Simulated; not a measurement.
Two inputs for MgCr2O7

This input was run with an electronic-structure code:

```yaml
crystal:
  lattice:
    - [6.400147, 0.0, 0.0]
    - [0.0, 6.588037, 0.0]
    - [-2.530656, 0.0, 7.290402]
  atoms:
    - { symbol: Mg, position: [0.889872, 0.121402, 0.348581] }
    - { symbol: Mg, position: [0.110128, 0.621402, 0.651419] }
    - { symbol: Cr, position: [0.102515, 0.139557, 0.790451] }
    - { symbol: Cr, position: [0.897485, 0.639557, 0.209549] }
    - { symbol: Cr, position: [0.650663, 0.681264, 0.782193] }
    - { symbol: Cr, position: [0.349337, 0.181264, 0.217807] }
    - { symbol: O, position: [0.409813, 0.369526, 0.354122] }
    - { symbol: O, position: [0.590187, 0.869526, 0.645878] }
    - { symbol: O, position: [0.942146, 0.76999, 0.408864] }
    - { symbol: O, position: [0.057854, 0.26999, 0.591136] }
    - { symbol: O, position: [0.568458, 0.030988, 0.265657] }
    - { symbol: O, position: [0.431542, 0.530988, 0.734343] }
    - { symbol: O, position: [0.81403, 0.408298, 0.23423] }
    - { symbol: O, position: [0.18597, 0.908298, 0.76577] }
    - { symbol: O, position: [0.126118, 0.06639, 0.23434] }
    - { symbol: O, position: [0.873882, 0.56639, 0.76566] }
    - { symbol: O, position: [0.286905, 0.262944, 0.982886] }
    - { symbol: O, position: [0.713095, 0.762944, 0.017114] }
    - { symbol: O, position: [0.874174, 0.124584, 0.830801] }
    - { symbol: O, position: [0.125826, 0.624584, 0.169199] }
kpoints:
  mp_grid: { grid: [4, 4, 3], shift: [0.5, 0.5, 0.5] }
scf:
  occupations: { method: fermi_dirac, width: 0.02 }
  algorithm: density_mixing
  lower_state_search: "off"
hamiltonian:
  xc: pbe
  pseudopotentials: { kind: paw }
output:
  forces: true
  stress: true
  populations: true
  efg:
    quadrupole_moments_barn: { Mg: 0.1994, Cr: -0.15, O: -0.02558 }
    contact_densities: true
```

```sh
dft run input.yaml --threads 1 --pin off --max-ram 2560MiB --backend cpu --events-out ev --progress --plain --runs-dir out
```

It converged. Of its output the block on the nuclei alone is shown, without the SCF iterations, energies, forces and stress (one atom of each set):

```
--- PAW observables at the nuclei: V_zz in 10²¹ V/m², potentials from the cell's mean, atoms counted from 1 ---
  atom   1  Mg V_zz =    -1.480366   η = 0.7185   by run symmetry: allowed   C_q = -7.1375 MHz
            electrostatic potential = -1097.723995 V   contact ρ = 7795.776868 e/Å³
  atom   3  Cr V_zz =    +3.158271   η = 0.9184   by run symmetry: allowed   C_q = -11.4550 MHz
            electrostatic potential = -2849.117464 V   contact ρ = 76348.928179 e/Å³
  atom   5  Cr V_zz =    +4.264435   η = 0.3574   by run symmetry: allowed   C_q = -15.4670 MHz
            electrostatic potential = -2849.253213 V   contact ρ = 76348.035556 e/Å³
  atom   7  O  V_zz =    +3.661663   η = 0.9715   by run symmetry: allowed   C_q = -2.2648 MHz
            electrostatic potential = -617.294532 V   contact ρ = 2163.007853 e/Å³
  atom   9  O  V_zz =    -5.637469   η = 0.6145   by run symmetry: allowed   C_q = +3.4869 MHz
            electrostatic potential = -617.399124 V   contact ρ = 2158.665331 e/Å³
  atom  11  O  V_zz =    -4.616511   η = 0.6674   by run symmetry: allowed   C_q = +2.8554 MHz
            electrostatic potential = -617.570596 V   contact ρ = 2159.817022 e/Å³
  atom  13  O  V_zz =    -4.531919   η = 0.5626   by run symmetry: allowed   C_q = +2.8031 MHz
            electrostatic potential = -617.330760 V   contact ρ = 2159.803588 e/Å³
  atom  15  O  V_zz =    -5.026668   η = 0.6083   by run symmetry: allowed   C_q = +3.1091 MHz
            electrostatic potential = -617.484893 V   contact ρ = 2159.606327 e/Å³
  atom  17  O  V_zz =    +5.623777   η = 0.8742   by run symmetry: allowed   C_q = -3.4784 MHz
            electrostatic potential = -616.952300 V   contact ρ = 2158.945484 e/Å³
  atom  19  O  V_zz =    +2.775614   η = 0.9780   by run symmetry: allowed   C_q = -1.7168 MHz
            electrostatic potential = -617.261083 V   contact ρ = 2163.160384 e/Å³
```

(1) Can these gradients be trusted, and how do they compare with a run on standard settings?

Results:

(1) They agree with the standard run. Against the standard input the change is `scf.algorithm`: not typed → density_mixing; `kpoints.mp_grid.shift`: not typed → [0.5, 0.5, 0.5]; `scf.lower_state_search`: not typed → off. A site carries the number of its first atom; V_zz in 10²¹ V/m².

| site | atom | V_zz standard | η standard | V_zz here | η here |
| --- | --- | --- | --- | --- | --- |
| Mg | 1 | -1.48 | 0.72 | -1.48 | 0.72 |
| Cr3 | 3 | 3.16 | 0.92 | 3.16 | 0.92 |
| Cr5 | 5 | 4.26 | 0.36 | 4.26 | 0.36 |
| O7 | 7 | 3.66 | 0.97 | 3.66 | 0.97 |
| O9 | 9 | -5.64 | 0.61 | -5.64 | 0.61 |
| O11 | 11 | -4.62 | 0.67 | -4.62 | 0.67 |
| O13 | 13 | -4.53 | 0.56 | -4.53 | 0.56 |
| O15 | 15 | -5.03 | 0.61 | -5.03 | 0.61 |
| O17 | 17 | 5.62 | 0.87 | 5.62 | 0.87 |
| O19 | 19 | 2.78 | 0.98 | 2.78 | 0.98 |

All printed values agree. SCF iterations: 13 and 13.

On the reference run: The largest force is 0.9 eV/Å, so the atoms aren't at the calculated equilibrium and relaxing them would move these values.

Cost: of two timed runs behind this (inputs of 20 atoms), the shorter took 82 s of wall time and the longer 2.1 min, on one thread of Arm Neoverse V1. The hosts were shared with other jobs. The program was a development build.
